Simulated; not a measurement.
## BN: the effect of functional

BN:

```
N B
1.0
     0.00000    3.56387    2.20857
     1.27618    0.00000    2.20857
     1.27618    3.56387    0.00000
N B
1 1
Cartesian
  1.2762 3.5639 2.9447
  1.2762 3.5639 0.0002
```

Measurements of this composition are mostly on another form, of space group No. 194.

The cell isn't the ideal one: volume scaled by 1.06.

Alike in all runs:

```yaml
Program: an electronic-structure code
Task: single point
Potentials_or_basis: all-electron LAPW, scalar-relativistic
Basis_error_allowed: 0.001 eV/atom
k_mesh: 13 × 13 × 13
Occupations: fermi-dirac, width 0.05 eV
Spin: no spin polarisation
```

One run gave: gap on the mesh 3.76 eV; pressure -11.6 GPa. Which functional did it use?
A. r2SCAN
B. PBEsol
C. LDA

B.

```csv
functional,cutoff,gap on the mesh (eV),pressure (GPa)
LDA,506 eV (chosen from the basis error),3.67,-15.9
PBEsol,504 eV (chosen from the basis error),3.76,-11.6
r2SCAN,504 eV (chosen from the basis error),4.33,-12.8
```

Caveats: an odd mesh through Γ misses points on the zone boundary, where band edges often lie.

Wall time of the runs with 2 atoms in the input: LDA single point, 47 s; PBEsol single point, 50 s; r2SCAN single point, 67 s. They ran on one thread of Intel Xeon at 2.7 GHz. This isn't a like-for-like benchmark. The hosts were shared, and the program was a development build.
